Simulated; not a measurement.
# TiNi (Pm-3m): a series of runs

The runs below take TiNi through density of states, with PBE+U, PBE.

Program: an electronic-structure code. These are calculated values, not measurements. Logs are shortened: lines on timing, memory, paths and dates and some standing lists are left out, and cuts for length are marked.

## (1) The structure

The structure is cubic, space group Pm-3m (No. 221). The conventional cell has a = 2.988 Å, b = 2.988 Å, c = 2.988 Å, α = 90.00°, β = 90.00°, γ = 90.00°. Around Ni (site symmetry m-3m) lie 8 Ti at 2.59 Å. Ti (site symmetry m-3m) has 8 Ni at 2.59 Å as nearest neighbours.

The cell comes from a database or a generator and needn't be the stable form of this composition.

## (2) Density of states, PBE+U, collinear spin, antiferromagnetic start

Input file input.yaml:

```yaml
crystal:
  lattice:
    - [2.98806613, 0.0, 0.0]
    - [0.0, 2.98806613, 0.0]
    - [0.0, 0.0, 2.98806613]
  atoms:
    - { symbol: Ni, position: [0.0, 0.0, 0.0], spin: 1.0 }
    - { symbol: Ti, position: [0.5, 0.5, 0.5], spin: -1.0 }
hamiltonian:
  xc: pbe
  pseudopotentials: { kind: paw }
  hubbard:
    sites:
      - { species: Ni, l: d, u_eff: 8.0 }
      - { species: Ti, l: d, u_eff: 8.0 }
magnetization:
  spin_polarized: true
kpoints:
  mp_grid: { grid: [7, 7, 7] }
scf:
  occupations: { method: fermi_dirac, width: 0.05 }
  n_extra_bands: 6
output:
  forces: true
  stress: true
  eigenvalues: true
  dos: { projected: false, de: 0.05, nscf_kmesh: { grid: [11, 11, 11] } }
  write_density: true
  write_potential: true
  elf: true
  volumetric_format: npy
```

Potentials or basis: built-in PAW.

On the command line:

```bash
dft run input.yaml --threads 2 --pin off --max-ram 5632MiB --backend cpu --events-out ev --progress --plain --runs-dir out
```

Output:

```text
Warning: RAYON_NUM_THREADS=2 ignored (pool sized by the plan → 2); use --threads N
Ni: projections on atomic orbitals take those of the free atom [Ne] 3s2 3p6 3d8 4s2, of charge +0.00 (hamiltonian.pseudopotentials.projection_atoms); the dataset's partial waves leave at most 1.6e-6 of an orbital's norm unspanned inside its sphere
Ti: projections on atomic orbitals take those of the free atom [Ne] 3s2 3p6 3d2 4s2, of charge +0.00 (hamiltonian.pseudopotentials.projection_atoms); the dataset's partial waves leave at most 4.1e-7 of an orbital's norm unspanned inside its sphere
scf.n_extra_bands = 6 over 15 filled bands (N_el = 30.0): the run solves 21 bands
Engine: dft, aarch64-unknown-linux-gnu
Pseudopotentials: kind: paw
Pseudopotential: Ni, paw, valence charge 18, recommended cutoff 420 eV (normal), Ni.paw
Pseudopotential: Ti, paw, valence charge 12, recommended cutoff 420 eV (normal), Ti.paw
Functional definition: PBE
  parameter kappa = 0.804
  parameter beta = 0.06672455060314922
  exchange = pbe_x(kappa = kappa, mu = beta*pi^2/3)
  correlation = pbe_c(beta = beta)
Crystal: 2 atoms, lattice volume = 26.679 Å³
Basis set: ecut = 420 eV, 485 PW (Γ), exchange–correlation on 40×40×40 points (8 copies of the dense FFT grid, shifted against one another)
Bands: 21, of which v1, the nominal top of the filled ones, is band 15 counted from 1 (14 counted from 0)
Symmetry: 48 space group operations
Space group: Pm-3m (ITA 221), of the structure as read, at distance tolerance 3.0e-5 Å
Magnetic group: BNS 221.92 (UNI 1594), of the structure as read, at distance tolerance 3.0e-5 Å
k-points: 20 of 343
Non-local potential: Ni, projectors of the file, l = 0: 3, l = 1: 2, l = 2: 3, l = 3: 1
Non-local potential: Ti, projectors of the file, l = 0: 3, l = 1: 2, l = 2: 3, l = 3: 1
PAW form: soft (Blöchl's): semilocal exchange-correlation on the pseudo side does not see the compensation charge
PAW one-centre angular grid: Ni, 590 points (default); XC on 64 Gauss nodes
PAW one-centre angular grid: Ti, 590 points (default); XC on 64 Gauss nodes
Initial density: superposition of atomic densities (chi_scale 0.1, normalization cell)
Starting moments: Σ|m| = 2 μB on 2 of 2 sites
Starting magnetic order: compensated ferrimagnet; no operation exchanges its spin sublattices
Initial wavefunctions: pseudopotential atomic-orbital guess
Functional: x = pbe(κ = 0.804, μ = 0.2195149727645171), c = pbe(β = 0.06672455060314922)
SCF iter   1: F=—  HF=-8332.187333 eV  |F-HF|=—  |Δ(HF+E_count)|=         —  Δρ=2.22e-1 (↑6.04e-2 ↓2.22e-1)  dr2=2.32e1  dr2_m=1.67e0  M=-0.427 μB ∫|m|=0.693 μB  β_m=0.30  ethr=3.10e-3  ⟨swp⟩=3.7  Hψ=3168  notcnv=0
preconditioner: auto → none  [metal: Δε(μ)=0.085 eV  Ē_g=10.064 eV  σ=0.050 eV  W_gap=0.38  n_scr=6 (ndim 8)  ℏωp=26.9 eV  f_vac=0.000  D(μ)=1.20/eV (n_scr^D=6)  sad-step TF]
SCF iter   2: F=—  HF=-8329.541718 eV  |F-HF|=—  |Δ(HF+E_count)|=    2.65e0  Δρ=8.30e-2 (↑4.42e-2 ↓8.30e-2)  dr2=4.73e0  dr2_m=4.96e-1  M=-0.430 μB ∫|m|=0.895 μB  β_m=0.30  ethr=3.10e-3  ⟨swp⟩=3.0  Hψ=2098  notcnv=0  defer=37
SCF iter   3: F=—  HF=-8328.552469 eV  |F-HF|=—  |Δ(HF+E_count)|=   9.89e-1  Δρ=3.92e-2 (↑3.92e-2 ↓3.55e-2)  dr2=1.77e-1  dr2_m=2.48e-1  M=-1.066 μB ∫|m|=1.561 μB  β_m=0.30  ethr=3.10e-3  ⟨swp⟩=3.0  Hψ=1875  notcnv=0  defer=31
SCF iter   4: F=—  HF=-8328.714453 eV  |F-HF|=—  |Δ(HF+E_count)|=   1.62e-1  Δρ=3.27e-2 (↑2.65e-2 ↓3.27e-2)  dr2=8.01e-2  dr2_m=1.87e-1  M=-1.231 μB ∫|m|=1.671 μB  β_m=0.30  ethr=5.91e-4  ⟨swp⟩=3.0  Hψ=1580  notcnv=0  defer=28
SCF iter   5: F=—  HF=-8328.879148 eV  |F-HF|=—  |Δ(HF+E_count)|=   1.65e-1  Δρ=2.91e-2 (↑2.91e-2 ↓2.07e-2)  dr2=8.95e-2  dr2_m=1.28e-1  M=-1.377 μB ∫|m|=1.830 μB  β_m=0.30  ethr=2.67e-4  ⟨swp⟩=3.0  Hψ=1665  notcnv=0  defer=27
SCF iter   6: F=—  HF=-8329.034561 eV  |F-HF|=—  |Δ(HF+E_count)|=   1.55e-1  Δρ=2.52e-2 (↑1.90e-2 ↓2.52e-2)  dr2=1.94e-2  dr2_m=1.17e-1  M=-1.541 μB ∫|m|=1.944 μB  β_m=0.30  ethr=2.67e-4  ⟨swp⟩=2.1  Hψ=1362  notcnv=0  defer=27
SCF iter   7: F=—  HF=-8329.191960 eV  |F-HF|=—  |Δ(HF+E_count)|=   1.57e-1  Δρ=2.84e-2 (↑1.55e-2 ↓2.84e-2)  dr2=8.56e-2  dr2_m=1.06e-1  M=-1.670 μB ∫|m|=2.086 μB  β_m=0.30  ethr=6.46e-5  ⟨swp⟩=1.9  Hψ=1133  notcnv=0  defer=27
SCF iter   8: F=—  HF=-8329.422095 eV  |F-HF|=—  |Δ(HF+E_count)|=   2.30e-1  Δρ=3.83e-2 (↑1.37e-2 ↓3.83e-2)  dr2=3.48e-1  dr2_m=1.18e-1  M=-1.768 μB ∫|m|=2.245 μB  β_m=0.30  ethr=6.46e-5  ⟨swp⟩=2.1  Hψ=1118  notcnv=0  defer=27
SCF iter   9: F=—  HF=-8329.757841 eV  |F-HF|=—  |Δ(HF+E_count)|=   3.36e-1  Δρ=5.30e-2 (↑1.68e-2 ↓5.30e-2)  dr2=9.53e-1  dr2_m=1.58e-1  M=-1.895 μB ∫|m|=2.409 μB  β_m=0.30  ethr=6.46e-5  ⟨swp⟩=2.0  Hψ=1154  notcnv=0  defer=28
[... 159 lines left out ...]
SCF iter  53: F=—  HF=-8330.890907 eV  |F-HF|=—  |Δ(HF+E_count)|=         —  Δρ=1.32e-2 (↑6.13e-3 ↓1.32e-2)  dr2=6.10e-2  dr2_m=3.56e-3  M=-1.993 μB ∫|m|=2.985 μB  β_m=0.92  ethr=9.07e-7  ⟨swp⟩=3.2  Hψ=18417  notcnv=0  defer=377
Mixer restart at iter 53: flushing history
SCF iter  54: F=—  HF=-8331.036998 eV  |F-HF|=—  |Δ(HF+E_count)|=   1.46e-1  Δρ=2.86e-2 (↑2.86e-2 ↓2.61e-2)  dr2=4.76e-1  dr2_m=7.34e-4  M=-1.998 μB ∫|m|=2.981 μB  β_m=0.49  ethr=9.07e-7  ⟨swp⟩=4.2  Hψ=25806  notcnv=0  defer=377  recentre
SCF iter  55: F=—  HF=-8330.880638 eV  |F-HF|=—  |Δ(HF+E_count)|=   1.56e-1  Δρ=6.95e-3 (↑6.08e-4 ↓6.95e-3)  dr2=9.06e-3  dr2_m=2.66e-3  M=-1.995 μB ∫|m|=2.958 μB  β_m=0.05  ethr=9.07e-7  ⟨swp⟩=4.2  Hψ=24389  notcnv=0  defer=345
SCF iter  56: F=—  HF=-8330.884235 eV  |F-HF|=—  |Δ(HF+E_count)|=   3.60e-3  Δρ=3.74e-3 (↑3.21e-3 ↓3.74e-3)  dr2=3.53e-4  dr2_m=2.57e-3  M=-1.997 μB ∫|m|=2.909 μB  β_m=0.09  ethr=9.07e-7  ⟨swp⟩=2.7  Hψ=16049  notcnv=0  defer=365
SCF iter  57: F=—  HF=-8330.880363 eV  |F-HF|=—  |Δ(HF+E_count)|=   3.87e-3  Δρ=3.34e-3 (↑3.18e-3 ↓3.34e-3)  dr2=6.07e-4  dr2_m=2.13e-3  M=-1.996 μB ∫|m|=2.961 μB  β_m=0.50  ethr=9.07e-7  ⟨swp⟩=2.0  Hψ=12316  notcnv=0  defer=373
SCF iter  58: F=—  HF=-8330.868809 eV  |F-HF|=—  |Δ(HF+E_count)|=   1.16e-2  Δρ=5.78e-3 (↑2.49e-3 ↓5.78e-3)  dr2=1.78e-3  dr2_m=3.94e-3  M=-1.992 μB ∫|m|=3.092 μB  β_m=0.11  ethr=9.07e-7  ⟨swp⟩=2.9  Hψ=17232  notcnv=0  defer=373
SCF iter  59: F=—  HF=-8330.877218 eV  |F-HF|=—  |Δ(HF+E_count)|=   8.41e-3  Δρ=4.10e-3 (↑1.10e-3 ↓4.10e-3)  dr2=1.71e-3  dr2_m=1.59e-3  M=-1.995 μB ∫|m|=2.976 μB  β_m=0.02  ethr=9.07e-7  ⟨swp⟩=2.4  Hψ=16317  notcnv=0  defer=339
SCF iter  60: F=—  HF=-8330.883146 eV  |F-HF|=—  |Δ(HF+E_count)|=   5.93e-3  Δρ=4.73e-3 (↑2.26e-3 ↓4.73e-3)  dr2=9.84e-4  dr2_m=2.79e-3  M=-1.997 μB ∫|m|=2.925 μB  β_m=0.02  ethr=9.07e-7  ⟨swp⟩=2.1  Hψ=14195  notcnv=0  defer=365
WARN: the starting moments were not kept: 1 of 2 ended reversed and 1 kept their direction, counting a site from 0.1 of the cell's largest site moment. The largest reversed, site 0 (counted from 0, in the order of the report's site_moments_mub), started with +1.0 μB and closes at -1.5e-1 μB in its sphere. The starting moments cancel, and the net magnetisation is 2.0e0 μB in size, over 0.1 of its absolute magnetisation of 1.9e0 μB. The SCF closed on another magnetic arrangement than the starting moments describe; that does not show which of the two is lower. This SCF took its magnetisation from a saved state (the deck's checkpoint.read, a session's seed or a resume), or from the single point or search that the run made first, and not from the starting moments. Where the run's atoms have moved since that state, how it is taken is a key of its own (checkpoint.density_extrapolation: follow_atoms, where typed, takes the whole of its magnetisation to them with its atoms, but for some exceptions; the density_extrapolation keyword of a session's seed is the same key). To be rid of a resumed run's state, run its deck in a fresh run directory. To be rid of the state of a single point that the run made first, give starting moments in the input or, where a deck that gives them still makes one, type scf.lower_state_search: off. To try another start, run it without that state.
NSCF: frozen V_eff on 666 k-points
SCF converged after 2 iterations
Stability not told: the SCF's own minimisation came to no verdict on its close; the lowest value that the minimisation read is 2.6e-2 (residual 8.6e-4): no lower mode is shown, and none is ruled out
Magnetization: -1.9187 μB (14.0407 up, 15.9593 down)
Absolute magnetization: 1.9306 μB (∫|ρ↑−ρ↓|, with the PAW one-centre terms)
Spin contamination: 0.0794 ħ² per cell (⟨S²⟩ above its minimum at these occupations)
Per-site moments (μB) at R_I (Å): [(-0.15380608280450744, 1.0674432354167402), (-1.475451973708951, 1.0674432354167402)]
Free energy (F): -8331.132852 eV
Harris-Foulkes:  -8331.132852 eV  (|F-HF|=8.91e-11)
Internal energy: -8331.127072 eV  (E = F + TS)
E sigma→0 (E₀):  -8331.129962 eV
Entropy (-TS):   -0.005780 eV (-2.890 meV/atom)
Fermi energy:    16.918260 eV
--- Per-component energies (eV) ---
  E_band       = -429.242471
  E_kinetic    = 568.960207
  E_local      = -4649.960542  (includes V_loc(G=0)·N_el)
  E_nonlocal   = 665.840841
  E_hartree    = 1991.692351
  E_xc         = -182.926211
  E_vxc        = -232.039931  (∫ρ·V_xc dr)
  E_hubbard    = 5.049217  (on-site DFT+U / exact-exchange correction)
  E_vhub       = -37.207102  (the Hubbard potential's part of the band-sum identity)
  E_paw        = -2695.534683  (= ΣΔE_a)
  E_vpaw       = -728.222751  (= ΣTr[D̂ρ^β])
  E_aug_tail   = 0.000627  (compensation charges beyond the density's cutoff)
  E_ewald      = -4034.248881
  E_smearing   = -0.005780  (= −TS)
  E_closure    = 0.000000  (closes the sum)
  Σ components = -8331.132852   (vs F -8331.132852, Δ=0.00e0)
--- Forces (eV/Å), atoms counted from 1 ---
  atom   1  Ni     0.00000000     0.00000000     0.00000000
  atom   2  Ti     0.00000000     0.00000000     0.00000000
  max |Σ_I F_I| component: 0.00e0 eV/Å
--- Stress (GPa, compression-positive) ---
       41.565412       1.193751       1.192992
        1.193734      41.563429       1.193520
        1.193045       1.193634      41.563321
  P = ⅓ Tr σ = 41.5641 GPa (415.641 kbar)
--- Band table (eV; the first three rows and the last of 344) ---
  k-point 0 ↑: bands = ["-83.5143", "-44.0416", "-44.0044", "-44.0044", "-39.8711", "-16.0992", "-15.9833", "-15.9831", "9.0272", "12.7993", "12.7994", "13.9869", "14.0211", "14.0211", "20.4669", "20.4671", "22.5972", "23.0874", "23.0877", "25.5345", "25.6674"]
  k-point 1 ↑: bands = ["-83.5142", "-44.0420", "-44.0059", "-44.0032", "-39.8633", "-16.1228", "-16.0118", "-15.9799", "9.4270", "12.8641", "12.9431", "13.9103", "13.9337", "14.0340", "20.3649", "20.4166", "22.1329", "22.4919", "22.9493", "24.2292", "26.5999"]
  k-point 2 ↑: bands = ["-83.5139", "-44.0435", "-44.0084", "-44.0007", "-39.8364", "-16.2236", "-16.0327", "-15.9726", "10.5414", "13.0157", "13.2951", "13.7300", "13.7491", "14.0836", "19.1383", "20.1213", "21.3598", "21.5852", "22.8202", "23.2621", "28.7465"]
  k-point 171 ↓: bands = ["-83.6887", "-44.2208", "-44.1955", "-44.1852", "-41.2869", "-17.7411", "-17.5079", "-17.4901", "10.9047", "11.2668", "12.1301", "12.9539", "13.4198", "13.6799", "14.1761", "15.0425", "17.1410", "20.1978", "20.7972", "21.6221", "28.1175"]
Occupation matrices written to <dir>
```

It took 4.2 min on 2 threads of Arm Neoverse V1, shared host; peak memory 0.87 GiB.

The run converged, but a check on its numbers failed (symmetry, net force, bounds or a known fault of this set-up), so they aren't taken as properties of the crystal.

Caveat: the magnetic or orbital state may not be the lowest; the result breaks the symmetry of the cell; the pressure on the cell as given is tens of GPa; the U is typed as a test and isn't derived for this compound; the starting moments weren't kept.

## (3) Density of states, PBE, collinear spin, antiferromagnetic start

Edit input.yaml of step 2 so:

```diff
@@ -11,6 +11,2 @@
   pseudopotentials: { kind: paw }
-  hubbard:
-    sites:
-      - { species: Ni, l: d, u_eff: 8.0 }
-      - { species: Ti, l: d, u_eff: 8.0 }
 magnetization:
```

Potentials or basis: built-in PAW.

On the command line:

```bash
dft run input.yaml --threads 2 --pin off --max-ram 5632MiB --backend cpu --events-out ev --progress --plain --runs-dir out
```

Run time: 4.4 s. Hardware: 2 threads of Arm Neoverse V1, shared host; peak memory 0.32 GiB.

The run converged. Its results:

| Quantity | Value |
| --- | --- |
| Free energy | -8340.1264 eV |
| Pressure | 3.6 GPa |
| Band gap on the k mesh | none (metal or under the smearing width) |
| Net moment | 0.00 μB per cell |
| Absolute moment | 0.00 μB per cell |
| Density of states at the Fermi level | 2.74 states/eV per cell |

Levels at points of the mesh, in eV from the Fermi level:
Spin up:
| k point | band 11 | band 12 | band 13 | band 14 | band 15 | band 16 | band 17 | band 18 |
| --- | --- | --- | --- | --- | --- | --- | --- | --- |
| (0.00, 0.00, 0.00) | -3.93 | -2.02 | -2.02 | -2.02 | 0.43 | 0.43 | 2.58 | 2.58 |
Spin down:
```
           k point  band 11  band 12  band 13  band 14  band 15  band 16  band 17  band 18
(0.00, 0.00, 0.00)    -3.93    -2.02    -2.02    -2.02     0.43     0.43     2.58     2.58
```

States per cell in windows of 1 eV (zero at the Fermi level; states under -8 eV left out):
| from (eV) | up | down |
| --- | --- | --- |
| -8.0 | 0.03 | 0.03 |
| -7.0 | 0.10 | 0.10 |
| -6.0 | 0.17 | 0.17 |
| -5.0 | 0.47 | 0.47 |
| -4.0 | 1.32 | 1.32 |
| -3.0 | 2.85 | 2.85 |
| -2.0 | 1.05 | 1.05 |
| -1.0 | 0.93 | 0.93 |
| 0.0 | 1.53 | 1.53 |
| 1.0 | 1.04 | 1.04 |
| 2.0 | 1.28 | 1.28 |
| 3.0 | 0.30 | 0.30 |
| 4.0 | 0.44 | 0.44 |
| 5.0 | 0.28 | 0.28 |
| 6.0 | 0.17 | 0.17 |
| 7.0 | 0.16 | 0.16 |

Caveat: the starting moments weren't kept.

## (4) Density of states, PBE+U, collinear spin, antiferromagnetic start

Edit input.yaml of step 3 so:

```diff
@@ -11,2 +11,6 @@
   pseudopotentials: { kind: paw }
+  hubbard:
+    sites:
+      - { species: Ni, l: d, u_eff: 2.0 }
+      - { species: Ti, l: d, u_eff: 2.0 }
 magnetization:
```

On the command line:

```bash
dft run input.yaml --threads 2 --pin off --max-ram 5632MiB --backend cpu --events-out ev --progress --plain --runs-dir out
```

It took 4.3 s on 2 threads of Arm Neoverse V1, shared host; peak memory 0.33 GiB.

It converged, with:

```
Free energy                          : -8337.0442 eV
Pressure                             : 6.6 GPa
Band gap on the k mesh               : none (metal or under the smearing width)
Net moment                           : -0.37 μB per cell
Absolute moment                      : 0.42 μB per cell
Site moments                         : Ni +0.02; Ti -0.29 μB
Density of states at the Fermi level : 2.95 states/eV per cell
```

Levels at points of the mesh, in eV from the Fermi level:
Spin up:
```csv
k point,band 10,band 11,band 12,band 13,band 14,band 15,band 16,band 17,band 18,band 19
"(0.00, 0.00, 0.00)",-3.94,-3.94,-2.21,-2.21,-2.21,0.80,0.80,2.62,2.62,2.62
```
Spin down:
```csv
k point,band 11,band 12,band 13,band 14,band 15,band 16,band 17,band 18,band 19,band 20
"(0.00, 0.00, 0.00)",-4.16,-2.18,-2.18,-2.18,0.22,0.22,2.41,2.41,2.41,8.59
```

States per cell in windows of 1 eV (zero at the Fermi level; states under -8 eV left out):
| from (eV) | up | down |
| --- | --- | --- |
| -8.0 | 0.04 | 0.05 |
| -7.0 | 0.10 | 0.11 |
| -6.0 | 0.18 | 0.20 |
| -5.0 | 0.51 | 0.59 |
| -4.0 | 1.84 | 1.83 |
| -3.0 | 2.86 | 2.85 |
| -2.0 | 0.51 | 0.46 |
| -1.0 | 0.82 | 1.29 |
| 0.0 | 1.39 | 1.44 |
| 1.0 | 1.22 | 1.12 |
| 2.0 | 1.25 | 0.93 |
| 3.0 | 0.29 | 0.43 |
| 4.0 | 0.52 | 0.34 |
| 5.0 | 0.27 | 0.23 |
| 6.0 | 0.16 | 0.13 |
| 7.0 | 0.22 | 0.28 |

Eigenvalues of the final occupation matrices:
| site | spin | trace | eigenvalues |
| --- | --- | --- | --- |
| site 1 | 1 | 4.46 | 0.88 0.88 0.90 0.90 0.90 |
| site 1 | 2 | 4.44 | 0.89 0.89 0.89 0.89 0.89 |
| site 2 | 1 | 1.25 | 0.16 0.16 0.31 0.31 0.31 |
| site 2 | 2 | 1.64 | 0.33 0.33 0.33 0.33 0.33 |

Caveat: the magnetic or orbital state may not be the lowest; the U is typed as a test and isn't derived for this compound; the starting moments weren't kept. The state reached can hang on the start; a lower one may exist.
